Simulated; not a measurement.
## Cs$_{3}$AlF$_{6}$: reading a single point

```xyz
10
Lattice="0.0000 4.7292 4.7292 4.7292 0.0000 4.7292 4.7292 4.7292 0.0000" Properties=species:S:1:pos:R:3 pbc="T T T"
Cs    2.3646    2.3646    2.3646
Cs    7.0938    7.0938    7.0938
Cs    0.0000    0.0000    0.0000
Al    4.7292    4.7292    4.7292
F     4.7292    2.9094    4.7292
F     6.5490    4.7292    4.7292
F     4.7292    6.5490    4.7292
F     2.9094    4.7292    4.7292
F     4.7292    4.7292    2.9094
F     4.7292    4.7292    6.5490
```

Single point with r2SCAN, no spin polarisation. Cutoff 500 eV, PAW datasets, 5×5×5 Γ-centred k mesh, fermi-dirac filling (width 0.059 eV).

(1) What is the formation energy?

(2) Is there a gap, and of what kind?

(3) Is the cell too large or too small?

(4) Which atom feels the largest force, and which way?

(5) Give the Bader charges.

(6) Which orbitals make up the band edges?

Origin: a database entry at a rescaled volume.

Results:

(1) -3.40 eV an atom against the elements' usual phases (free molecules for gases, crystals otherwise, with no correction for O₂ or N₂), so it is bound against them; other compounds may still compete. Relaxing would lower it.

(2) The gap is 6.92 eV, direct at the points sampled. A semilocal functional usually gives too small a gap.

(3) The pressure is -1.5 GPa (compression positive), so with the atoms held at these fractions the cell would first shrink.

(4) The largest is on F10 (and as large on other atoms): 0.24 eV/Å, components (0.00, 0.00, 0.24). It makes 180° with the line to a nearest neighbour, Al4 at 1.82 Å, pointing away from it.

(5) Bader charges in e: Cs +0.92, Al +2.64, F -0.90. In the mean Al gives up most and F takes most.

(6) Within 0.7 eV of the edges, the states project mainly on F p (97 %) below the gap and on Cs s (82 %) above it.

Time and hardware: the run behind this (10 atoms in its input) took 98 s (wall time) on one thread (processor not recorded). The program was a development build.
